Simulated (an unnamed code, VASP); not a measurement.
# HgSe in VASP and in the unnamed code

```xyz
2
Lattice="0.0000 2.9046 2.8465 2.9046 0.0000 2.8465 2.9046 2.9046 0.0000" Properties=species:S:1:pos:R:3 pbc="T T T"
Hg    0.0000    0.0000    0.0000
Se    2.9046    2.9046    2.8465
```

Change from the starting cell: strain = -0.02.

Alike in both runs: task single point; functional PBE; k mesh 8 × 8 × 8; occupations fermi-dirac, width 0.05 eV; no spin polarisation.

```csv
,VASP,unnamed code
version,VASP 6.6.1,unnamed code
potentials or method,"VASP PAW PBE potentials, release 64 (Hg, Se)",unnamed-code PAW
plane-wave cutoff (eV),520,420
valence electrons in the cell,18,36
```

VASP gave:

```
gap on the k mesh at the Fermi level (eV)       : none
pressure (GPa)                                  : 1.1
largest component of the traceless stress (GPa) : 0.41
```

**Question.** Estimate the unnamed code's values.

**Answer.** gap on the k mesh at the Fermi level (eV): none; pressure (GPa): 0.8; largest component of the traceless stress (GPa): 0.36.

A gap of «none» marks a metal or a gap that the smearing closes. The two sets of potentials don't hold the same shells in valence.

Spin-orbit coupling is left out, which matters for the levels of Hg.

Time and hardware:

- unnamed code: 2.5 s of wall time on 2 threads of an Arm Neoverse N1, started by `dft run input.yaml --threads 2 --pin off --max-ram 5632MiB --backend cpu --events-out ev --progress --plain --runs-dir out`.

Each run was timed once on a shared host, so it is rough. A time includes anything else that the run computed. The unnamed code was a development build. These times show the scale of the cost.
